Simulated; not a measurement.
BaZn:

```
Ba Zn
1.0
     4.07851    0.00000    0.00000
     0.00000    4.07851    0.00000
     0.00000    0.00000    4.07851
Ba Zn
1 1
Direct
  0.00000 0.00000 0.00000
  0.50000 0.50000 0.50000
```

The cell comes from a database or a generator and needn't be the stable form of this composition.

Program: an electronic-structure code. Alike in all runs: potentials or basis built-in PAW; cell as given; k mesh 7 × 7 × 7; cutoff (eV) 420. Hardware: 2 threads of Arm Neoverse V2, on a shared host.

Problem. Order these runs on this cell by their wall time, lowest first.
A. task single point; level LDA; spin off; smearing gaussian 0.02 eV
B. task band structure; level PBEsol; spin SOC, no magnetisation; smearing fermi-dirac 0.05 eV; points for each segment of the path 14
C. task band structure; level PBEsol; spin off; smearing fermi-dirac 0.05 eV; points for each segment of the path 14

Solution. A (1 s), C (2.5 s), B (13 s).

Not every run made on this cell is shown here.
